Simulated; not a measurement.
# CaIrO3 (Cmcm) in the unnamed code: a series of runs

One crystal, CaIrO3, is run at these levels: HSE06, PBE0; tasks: single point.

Program: the unnamed code. These are calculated values, not measurements. Logs are shortened: lines on timing, memory, paths and dates and some standing lists are left out, and cuts for length are marked.

**Measured values to compare with.**

From “CaIrO3: a Spin-Orbit Mott Insulator Beyond the jeff = 1/2 Ground State”, 2014, arxiv:1402.0893, for a bulk crystal of CaIrO3: band gap 0.34 eV (from transport).

How close the calculation comes is told below.

## (1) The structure

The structure is orthorhombic, space group Cmcm (No. 63). The conventional cell has a = 3.147 Å, b = 9.869 Å, c = 7.302 Å, α = 90.00°, β = 90.00°, γ = 90.00°. Ir (site symmetry 2/m) has 6 O at 1.97 to 2.05 Å as nearest neighbours. Around Ca (site symmetry m2m) lie 8 O at 2.33 to 2.51 Å. Around O (site symmetry m) lie 2 Ir at 2.05 Å. Around O (site symmetry m2m) lie 2 Ir at 1.97 Å.

## (2) Single point, HSE06

File input:

```
crystal:
  lattice:
    - [1.5733, -4.9345, 0.0]
    - [1.5733, 4.9345, 0.0]
    - [0.0, 0.0, 7.3019]
  atoms:
    - { symbol: Ir, position: [0.0, 0.0, 0.0] }
    - { symbol: Ir, position: [0.0, 0.0, 0.5] }
    - { symbol: Ca, position: [0.7502, 0.2498, 0.25] }
    - { symbol: Ca, position: [0.2498, 0.7502, 0.75] }
    - { symbol: O, position: [0.6276, 0.3724, 0.5505] }
    - { symbol: O, position: [0.3724, 0.6276, 0.0505] }
    - { symbol: O, position: [0.3724, 0.6276, 0.4495] }
    - { symbol: O, position: [0.6276, 0.3724, 0.9495] }
    - { symbol: O, position: [0.0756, 0.9244, 0.25] }
    - { symbol: O, position: [0.9244, 0.0756, 0.75] }
hamiltonian:
  xc: hse06
  pseudopotentials: { kind: paw }
kpoints:
  mp_grid: { grid: [6, 6, 4] }
scf:
  occupations: { method: fermi_dirac, width: 0.05 }
output:
  forces: true
  stress: true
  eigenvalues: true
```

Potentials or basis: unnamed-code PAW.

The log of the run:

```text
Warning: output.stress: scf.convergence.dr2_threshold = 1e-7 eV (the SCF's general default) is looser than the 1e-9 eV advised for a printed stress (1e-10 eV for each atom of the cell: 10). What an SCF threshold leaves in a stress goes as its square root, and in the free energy as the threshold itself, and one threshold admits the most on a small cell: of the crystals measured, under no hybrid functional and no lock of the moments, on runs that ended without the residual-converged pass, on stresses that held no estimate of that error, the worst erred by over 100 MPa in a component at 1e-7 eV an atom and by under 5 at 1e-10. Set scf.convergence.dr2_threshold to 1e-9 eV or tighter. The threshold is an SCF's pass mark: one that does not reach it within its budget of iterations ends unconverged, or closes short of it on a stop that the run arms, and scf.convergence.dr2_threshold's page says what that costs each kind of run
Warning: output.stress: scf.exx.energy_threshold = 1e-6 eV is looser than the 1e-7 eV advised for a stress under a hybrid functional (1e-8 eV for each atom of the cell: 10). Every SCF of the exchange loop can meet its threshold on dr2 while the loop round them stops early: no threshold on dr2 bounds what that leaves in the stress. Set scf.exx.energy_threshold to 1e-7 eV or tighter. The threshold is the loop's pass mark: a loop that does not reach it within its budget of cycles ends unconverged, and scf.exx.energy_threshold's page has the law
GPUs: using 1 of 1 available (devices: 1).
Engine: dft, x86_64-unknown-linux-gnu
Pseudopotentials: kind: paw
Pseudopotential: Ir, paw, valence charge 17, recommended cutoff 420 eV (normal), Ir.paw
Pseudopotential: Ca, paw, valence charge 10, recommended cutoff 420 eV (normal), Ca.paw
Pseudopotential: O, paw, valence charge 6, recommended cutoff 420 eV (normal), O.paw
Functional definition: HSE06
  parameter a = 0.25
  parameter omega = 0.11/bohr
  exchange = pbe_x - a*pbe_x_sr(omega) + a*exact_x_sr(omega)
  correlation = pbe_c
device memory: the entry about to start is reckoned to put 3.8 GiB on a device that reports 47.2 GiB free (of which the cap on the GPU budget leaves the run 18.0 GiB)
GPU FFT provider: cuFFT
GPU libraries: cuBLAS 13.8.2, cuFFT 12.4.0, cuSOLVER 12.3.4
Crystal: 10 atoms, lattice volume = 113.376 Å³
Basis set: ecut = 420 eV, 2201 PW (Γ), exchange–correlation on 72×72×100 points (8 copies of the dense FFT grid, shifted against one another)
Bands: 55, of which v1, the nominal top of the filled ones, is band 45 counted from 1 (44 counted from 0)
Symmetry: 8 space group operations
Space group: Cmcm (ITA 63), of the structure as read, at distance tolerance 4.8e-5 Å
k-points: 39 of 144
Non-local potential: Ir, projectors of the file, l = 0: 3, l = 1: 2, l = 2: 2, l = 3: 1
Non-local potential: Ca, projectors of the file, l = 0: 3, l = 1: 2, l = 2: 2
Non-local potential: O, projectors of the file, l = 0: 2, l = 1: 2, l = 2: 1
PAW form: soft (Blöchl's): semilocal exchange-correlation on the pseudo side does not see the compensation charge
PAW frozen core: Ir, regenerated for the run's functional, and the local potential with it (the file was generated under x = pbe(κ = 0.804, μ = 0.2195149727645171), c = pbe(β = 0.06672455060314922))
PAW frozen core: Ca, regenerated for the run's functional, and the local potential with it (the file was generated under x = pbe(κ = 0.804, μ = 0.2195149727645171), c = pbe(β = 0.06672455060314922))
PAW frozen core: O, regenerated for the run's functional, and the local potential with it (the file was generated under x = pbe(κ = 0.804, μ = 0.2195149727645171), c = pbe(β = 0.06672455060314922))
PAW one-centre angular grid: Ir, 590 points (default); XC on 64 Gauss nodes
PAW one-centre angular grid: Ca, 110 points (default); XC on 64 Gauss nodes
PAW one-centre angular grid: O, 110 points (default); XC on 96 Gauss nodes
Initial density: superposition of atomic densities (neutral atoms: chi_scale 0, normalization atom), corrected by the library's trained network
Initial wavefunctions: pseudopotential atomic-orbital guess
GPU buffer pool allocated for 64800 grid points (all kernels)
GPU transforms: local potential and band sums: pruned to the plane-wave sphere, on 36×36×50
Functional: x = pbe(κ = 0.804, μ = 0.2195149727645171), c = pbe(β = 0.06672455060314922), warm-up for x = pbe(κ = 0.804, μ = 0.2195149727645171) + 0.25 (exact − pbe) at short range (hse, ω = 0.20786987370883472 Å⁻¹), c = pbe(β = 0.06672455060314922); HSE06 as pw.x's `hse` composes it (authors' and Libxc's form: `xc: wpbeh`)
SCF iter   1: F=—  HF=-30910.901397 eV  |F-HF|=—  |Δ(HF+E_count)|=         —  Δρ=1.02e-2  dr2=9.34e-2  ethr=1.77e-3  ⟨swp⟩=15.3  Hψ=10693  notcnv=1
[... 51 lines left out ...]
  Residual-converged pass: ⟨swp⟩=3.0  Hψ=5617  notcnv=0  max |occ|·‖R‖ = 2.7e-7 eV (tolerance 2.7e-7 eV)  dr2=1.52e-9  dr2_onsite=3.98e-11  max |Δocc| = 1.3e-12
hybrid outer 2: dexx = +7.780e-6 eV, tail = 2.54e-7 eV, Δε = 7.50e-3 eV (about 2.21e-4 eV left of the loop's levels), ΔF = 2.50e-2 eV/Å (tail 2.90e-3)
GPU FFT provider: cuFFT
GPU libraries: cuBLAS 13.8.2, cuFFT 12.4.0, cuSOLVER 12.3.4
GPU buffer pool allocated for 64800 grid points (all kernels)
GPU transforms: local potential and band sums: pruned to the plane-wave sphere, on 36×36×50
Exchange kernel: α = 0.2500, screened, ω = 0.2079 Å⁻¹, Wigner–Seitz truncation, v(0) = 1045.9590 eV·Å³, q-mesh 6×6×4, nearest image of the exchange supercell L = 18.88 Å, pair-density grid 25×25×36, without the augmentation charges, whose exchange is taken in its separable form by FFT convolution over the k-point mesh (sized by the pseudopotential files, 24×36×50 at the most), smooth part of the exact exchange by density-matrix convolution in up to 7.98 GiB of GPU memory as planned if the GPU has room (build and FFT work areas not counted)
Frozen-core exchange: fock
SCF iter   1: F=—  HF=-30913.946580 eV  |F-HF|=—  |Δ(HF+E_count)|=         —  Δρ=9.11e-6  dr2=1.87e-8  ethr=1.41e-9  ⟨swp⟩=7.8  Hψ=5523  notcnv=0
SCF iter   2: F=—  HF=-30913.946580 eV  |F-HF|=—  |Δ(HF+E_count)|=   1.32e-8  Δρ=6.09e-6  dr2=8.62e-9  ethr=1.80e-11  ⟨swp⟩=5.7  Hψ=5387  notcnv=0  defer=20
SCF iter   3: F=—  HF=-30913.946580 eV  |F-HF|=—  |Δ(HF+E_count)|=   2.82e-9  Δρ=8.34e-7  dr2=8.60e-10  ethr=9.34e-12  ⟨swp⟩=5.7  Hψ=4534  notcnv=0  defer=34
SCF iter   4: F=-30913.946580 eV  HF=-30913.946580 eV  |F-HF|=9.82e-11  |Δ(HF+E_count)|=  1.27e-10  Δρ=3.88e-7  dr2=2.08e-10  ethr=2.00e-12 (applied; sched 1.00e-12)  ⟨swp⟩=2.9  Hψ=4028  notcnv=0
SCF 4 converged in 4 iterations: F = -30913.946580 eV  dr2 = 2.08e-10
  Residual-converged pass: ⟨swp⟩=3.0  Hψ=5128  notcnv=0  max |occ|·‖R‖ = 2.6e-7 eV (tolerance 2.7e-7 eV)  dr2=2.01e-10  dr2_onsite=5.25e-12  max |Δocc| = 3.0e-13
hybrid outer 3: dexx = +2.379e-8 eV, tail = 6.75e-10 eV, Δε = 3.82e-4 eV (about 2.14e-5 eV left of the loop's levels), ΔF = 2.80e-4 eV/Å (tail 1.01e-4)
hybrid SCF converged: 3 outer / 19 inner (+10 warm-up), last move |dexx| = 2.38e-8 eV, tail = 6.75e-10 eV
Stability not checked: this state was not tested for a lower state beside it, because the functional holds exact exchange (a hybrid, or Hartree-Fock), whose exchange loop this test does not read (fock_operator; see scf.lower_state_search)
Free energy (F): -30913.946580 eV
Frozen-core exchange: fock
Harris-Foulkes:  -30913.946580 eV  (|F-HF|=9.82e-11)
Internal energy: -30913.926011 eV  (E = F + TS)
E sigma→0 (E₀):  -30913.936295 eV
Entropy (-TS):   -0.020569 eV (-2.057 meV/atom)
Fermi energy:    12.105806 eV
--- Per-component energies (eV) ---
  E_band       = -819.722712
  E_kinetic    = 2856.836776
  E_local      = -6364.320414  (includes V_loc(G=0)·N_el)
  E_nonlocal   = 556.165518
  E_hartree    = 2317.732874
  E_xc         = -1000.214253
  E_vxc        = -1194.541915  (∫ρ·V_xc dr)
  E_exx        = -287.120676  (= α·E_x^exact, valence–valence)
  E_paw        = -21078.750181  (= ΣΔE_a)
  E_vpaw       = -735.101756  (= ΣTr[D̂ρ^β])
  E_aug_tail   = 0.014756  (compensation charges beyond the density's cutoff)
  E_ewald      = -7909.404709
  E_core_change = -4.865702  (= ΣΔE_core)
  E_smearing   = -0.020569  (= −TS)
  E_closure    = -0.000001  (closes the sum)
  Σ components = -30913.946580   (vs F -30913.946580, Δ=0.00e0)
--- Forces (eV/Å), atoms counted from 1 ---
  atom   1  Ir     0.00000000     0.00000000     0.00000000
  atom   2  Ir    -0.00000000    -0.00000000     0.00000000
  atom   3  Ca     0.00000000    -0.13900438     0.00000000
  atom   4  Ca     0.00000000     0.13900438     0.00000000
  atom   5  O      0.00000000     0.49976476    -0.19293486
  atom   6  O     -0.00000000    -0.49976476    -0.19293486
  atom   7  O     -0.00000000    -0.49976476     0.19293486
  atom   8  O      0.00000000     0.49976476     0.19293486
  atom   9  O      0.00000000     0.50846894     0.00000000
  atom  10  O      0.00000000    -0.50846894     0.00000000
  max |Σ_I F_I| component: 1.11e-16 eV/Å
--- Stress (GPa, compression-positive) ---
       -0.885807       0.000000       0.000000
        0.000000      -3.822239       0.000000
        0.000000       0.000000      -7.339144
  P = ⅓ Tr σ = -4.0157 GPa (-40.157 kbar)
--- Band table (eV; the first three rows and the last of 39) ---
  k-point 0: bands = ["-85.0395", "-85.0394", "-40.6864", "-40.6850", "-40.6796", "-40.6661", "-40.2175", "-40.2144", "-30.2981", "-30.2842", "-10.6719", "-10.5266", "-10.5175", "-9.8423", "-9.6275", "-9.6075", "-9.5502", "-8.2619", "-8.2573", "-8.0003", "-7.4963", "-7.2202", "3.0187", "3.7996", "4.3518", "4.8105", "4.8188", "4.8269", "6.4757", "6.4925", "7.1025", "7.1813", "7.3034", "7.6412", "7.8101", "8.5971", "9.2793", "9.4651", "9.5964", "9.6264", "9.7572", "9.9832", "10.2641", "11.5330", "11.5821", "12.7274", "15.8475", "16.4775", "16.8074", "17.0470", "17.6592", "17.9025", "18.7180", "19.1219", "19.3991"]
  k-point 1: bands = ["-85.0395", "-85.0394", "-40.6841", "-40.6834", "-40.6803", "-40.6691", "-40.2170", "-40.2148", "-30.2961", "-30.2863", "-10.5970", "-10.5163", "-10.5081", "-10.0828", "-9.6246", "-9.6104", "-9.3016", "-8.5050", "-8.1850", "-7.9592", "-7.4535", "-7.2602", "3.4028", "3.8809", "4.2684", "4.8118", "4.8176", "4.9744", "5.6834", "6.2111", "6.6277", "7.4430", "7.5224", "8.0069", "8.2136", "8.6004", "8.8502", "9.0101", "9.5500", "9.5754", "10.0766", "10.2642", "10.5381", "11.5923", "11.7591", "12.4076", "15.9316", "16.5232", "16.7563", "16.8134", "17.9964", "18.0701", "18.5852", "19.1929", "19.3405"]
  k-point 2: bands = ["-85.0395", "-85.0395", "-40.6821", "-40.6821", "-40.6763", "-40.6763", "-40.2159", "-40.2159", "-30.2912", "-30.2912", "-10.5037", "-10.5037", "-10.3840", "-10.3840", "-9.6175", "-9.6175", "-8.9169", "-8.9169", "-8.0364", "-8.0364", "-7.3553", "-7.3553", "4.0646", "4.0646", "4.4235", "4.4235", "4.8149", "4.8149", "5.4433", "5.4433", "6.9979", "6.9979", "8.1771", "8.1771", "8.4155", "8.4155", "8.6421", "8.6421", "9.5338", "9.5338", "10.2057", "10.2057", "11.5800", "11.5800", "11.7663", "11.7663", "16.2956", "16.2956", "16.6372", "16.6372", "18.1928", "18.1928", "19.2318", "19.2318", "19.3225"]
  k-point 38: bands = ["-85.0394", "-85.0394", "-40.6821", "-40.6821", "-40.6762", "-40.6762", "-40.2161", "-40.2161", "-30.2905", "-30.2905", "-10.7500", "-10.7500", "-10.1978", "-10.1978", "-9.6181", "-9.6181", "-8.5204", "-8.5204", "-8.3304", "-8.3304", "-7.4114", "-7.4114", "4.4731", "4.4731", "4.6091", "4.6091", "4.9284", "4.9284", "5.3094", "5.3094", "7.1104", "7.1104", "7.8291", "7.8291", "8.2798", "8.2798", "8.4419", "8.4419", "9.0132", "9.0132", "9.9841", "9.9841", "11.5218", "11.5218", "11.7638", "11.7638", "16.5749", "16.5749", "17.0168", "17.0168", "18.1236", "18.1236", "19.7386", "19.7386", "20.0163"]
```

Run time: 48 s. Hardware: 1 × NVIDIA H100 80GB HBM3 with 2 threads of AMD EPYC 7R13 (Zen 3), shared host; peak memory 5.1 GiB.

What came out:

```
Free energy            : -30913.9466 eV
Pressure               : -4.0 GPa
Largest force          : 0.536 eV/Å
Band gap on the k mesh : none (metal or under the smearing width)
```

Forces on the atoms (eV/Å):
```
Ir   0.000  0.000  0.000
Ir   0.000  0.000  0.000
Ca   0.000 -0.139  0.000
Ca   0.000  0.139  0.000
O    0.000  0.500 -0.193
O    0.000 -0.500 -0.193
O    0.000 -0.500  0.193
O    0.000  0.500  0.193
O    0.000  0.508  0.000
O    0.000 -0.508  0.000
```

Levels at points of the mesh, in eV from the Fermi level:
```csv
k point,band 41,band 42,band 43,band 44,band 45,band 46,band 47,band 48,band 49,band 50
"(0.00, 0.00, 0.00)",-2.35,-2.12,-1.84,-0.57,-0.52,0.62,3.74,4.37,4.70,4.94
"(0.00, 0.00, -0.50)",-1.90,-1.90,-0.53,-0.53,-0.34,-0.34,4.19,4.19,4.53,4.53
"(0.00, -0.50, 0.00)",-2.81,-1.98,-1.86,-1.76,0.01,0.93,3.77,3.80,4.06,6.11
"(0.00, -0.50, -0.50)",-1.96,-1.96,-1.46,-1.46,0.26,0.26,3.87,3.87,4.86,4.86
"(-0.50, -0.50, 0.00)",-2.35,-2.28,-2.03,-0.48,-0.44,0.59,3.41,4.91,4.92,5.40
"(-0.50, -0.50, -0.50)",-2.12,-2.12,-0.58,-0.58,-0.34,-0.34,4.47,4.47,4.91,4.91
```

Caveat: the pressure holds a Pulay correction of +0.5 GPa for the finite cutoff; the PAW data sets come from PBE, with cores solved anew for the run's functional, which leaves a small shift of forces and pressure; the thresholds are loose for stress. The run has no spin-orbit coupling, so splittings on Ir are missing.

## (3) Single point, PBE0

Edit input of step 2 so:

```diff
@@ -17,3 +17,3 @@
 hamiltonian:
-  xc: hse06
+  xc: pbe0
   pseudopotentials: { kind: paw }
```

Potentials or basis: unnamed-code PAW.

The log of the run:

```text
Warning: output.stress: scf.convergence.dr2_threshold = 1e-7 eV (the SCF's general default) is looser than the 1e-9 eV advised for a printed stress (1e-10 eV for each atom of the cell: 10). What an SCF threshold leaves in a stress goes as its square root, and in the free energy as the threshold itself, and one threshold admits the most on a small cell: of the crystals measured, under no hybrid functional and no lock of the moments, on runs that ended without the residual-converged pass, on stresses that held no estimate of that error, the worst erred by over 100 MPa in a component at 1e-7 eV an atom and by under 5 at 1e-10. Set scf.convergence.dr2_threshold to 1e-9 eV or tighter. The threshold is an SCF's pass mark: one that does not reach it within its budget of iterations ends unconverged, or closes short of it on a stop that the run arms, and scf.convergence.dr2_threshold's page says what that costs each kind of run
Warning: output.stress: scf.exx.energy_threshold = 1e-6 eV is looser than the 1e-7 eV advised for a stress under a hybrid functional (1e-8 eV for each atom of the cell: 10). Every SCF of the exchange loop can meet its threshold on dr2 while the loop round them stops early: no threshold on dr2 bounds what that leaves in the stress. Set scf.exx.energy_threshold to 1e-7 eV or tighter. The threshold is the loop's pass mark: a loop that does not reach it within its budget of cycles ends unconverged, and scf.exx.energy_threshold's page has the law
GPUs: using 1 of 1 available (devices: 1).
[... 275 lines left out ...]
  k-point 1: bands = ["-85.4819", "-85.4818", "-41.1352", "-41.1299", "-41.1259", "-41.1215", "-40.6562", "-40.6540", "-30.7174", "-30.7076", "-11.0013", "-10.9379", "-10.9378", "-10.4885", "-10.0353", "-10.0211", "-9.7170", "-8.9348", "-8.5971", "-8.3602", "-7.8308", "-7.6424", "2.9554", "3.4670", "3.8616", "4.4154", "4.4211", "4.5446", "5.2494", "5.7802", "6.1857", "7.0220", "7.1292", "7.5984", "7.8094", "8.2478", "8.4750", "8.6273", "9.1953", "9.2182", "9.6757", "9.8648", "10.1398", "11.1859", "11.3482", "12.6438", "16.2903", "16.9141", "17.1522", "17.1828", "18.3790", "18.4379", "18.9661", "19.5846", "19.7296"]
  k-point 2: bands = ["-85.4819", "-85.4819", "-41.1286", "-41.1286", "-41.1274", "-41.1274", "-40.6551", "-40.6551", "-30.7125", "-30.7125", "-10.9290", "-10.9290", "-10.7882", "-10.7882", "-10.0283", "-10.0283", "-9.3400", "-9.3400", "-8.4439", "-8.4439", "-7.7348", "-7.7348", "3.6544", "3.6544", "3.9818", "3.9818", "4.4185", "4.4185", "5.0108", "5.0108", "6.5620", "6.5620", "7.7857", "7.7857", "8.0155", "8.0155", "8.2840", "8.2840", "9.1756", "9.1756", "9.8077", "9.8077", "11.3125", "11.3125", "11.3565", "11.3565", "16.6577", "16.6577", "17.0304", "17.0304", "18.5767", "18.5767", "19.6231", "19.6231", "19.6956"]
  k-point 38: bands = ["-85.4819", "-85.4819", "-41.1286", "-41.1286", "-41.1274", "-41.1274", "-40.6552", "-40.6552", "-30.7118", "-30.7118", "-11.1747", "-11.1747", "-10.6044", "-10.6044", "-10.0288", "-10.0288", "-8.9349", "-8.9349", "-8.7418", "-8.7418", "-7.7940", "-7.7940", "4.0310", "4.0310", "4.1991", "4.1991", "4.5317", "4.5317", "4.8782", "4.8782", "6.6745", "6.6745", "7.4400", "7.4400", "7.9165", "7.9165", "8.0669", "8.0669", "8.6137", "8.6137", "9.5797", "9.5797", "11.2525", "11.2525", "11.3565", "11.3565", "16.9451", "16.9451", "17.4199", "17.4199", "18.5090", "18.5090", "20.1334", "20.1334", "20.4010"]
```

It took 4 min on 1 × NVIDIA H100 80GB HBM3 with 2 threads of AMD EPYC 7R13 (Zen 3), shared host; peak memory 5 GiB.

Results:

```yaml
Free_energy: -30909.4592 eV
Pressure: -4.1 GPa
Largest_force: 0.589 eV/Å
Band_gap_on_the_k_mesh: none (metal or under the smearing width)
```

Forces in eV/Å, atoms in the order of the input:
```
Ir   0.000  0.000  0.000
Ir   0.000  0.000  0.000
Ca   0.000 -0.168  0.000
Ca   0.000  0.168  0.000
O    0.000  0.401 -0.195
O    0.000 -0.401 -0.195
O    0.000 -0.401  0.195
O    0.000  0.401  0.195
O    0.000  0.589  0.000
O    0.000 -0.589  0.000
```

Levels at points of the mesh, in eV from the Fermi level:
| k point | band 41 | band 42 | band 43 | band 44 | band 45 | band 46 | band 47 | band 48 | band 49 | band 50 |
| --- | --- | --- | --- | --- | --- | --- | --- | --- | --- | --- |
| (0.00, 0.00, 0.00) | -2.71 | -2.48 | -2.19 | -0.92 | -0.88 | 1.03 | 4.15 | 4.81 | 5.15 | 5.37 |
| (0.00, 0.00, -0.50) | -2.25 | -2.25 | -0.74 | -0.74 | -0.70 | -0.70 | 4.60 | 4.60 | 4.98 | 4.98 |
| (0.00, -0.50, 0.00) | -3.19 | -2.36 | -2.24 | -2.14 | -0.36 | 1.38 | 4.19 | 4.24 | 4.50 | 6.55 |
| (0.00, -0.50, -0.50) | -2.33 | -2.33 | -1.83 | -1.83 | 0.54 | 0.54 | 4.32 | 4.32 | 5.29 | 5.29 |
| (-0.50, -0.50, 0.00) | -2.72 | -2.63 | -2.38 | -0.84 | -0.79 | 0.99 | 3.82 | 5.37 | 5.38 | 5.84 |
| (-0.50, -0.50, -0.50) | -2.47 | -2.47 | -0.80 | -0.80 | -0.70 | -0.70 | 4.89 | 4.89 | 5.37 | 5.37 |

Caveat: the pressure holds a Pulay correction of +0.5 GPa for the finite cutoff; the PAW data sets come from PBE, with cores solved anew for the run's functional, which leaves a small shift of forces and pressure; the thresholds are loose for stress. Spin-orbit coupling is left out, which matters for the levels of Ir.

## (4) Against experiment

Step 2. A measured gap of CaIrO3 is 0.34 eV (from transport; quoted in “CaIrO3: a Spin-Orbit Mott Insulator Beyond the jeff = 1/2 Ground State”, 2014, arxiv:1402.0893); the calculated 0.00 eV misses it by -0.34 eV. Spin-orbit coupling on Ir is left out. The value is that of HSE06 on a finite k mesh, which can miss the band edges, without temperature or zero-point motion.

Step 3. Against the measured gap of CaIrO3, 0.34 eV (from transport; quoted in “CaIrO3: a Spin-Orbit Mott Insulator Beyond the jeff = 1/2 Ground State”, 2014, arxiv:1402.0893), the calculated 0.00 eV is off by -0.34 eV. Spin-orbit coupling on Ir is left out. The value is that of PBE0 on a finite k mesh, which can miss the band edges, without temperature or zero-point motion.
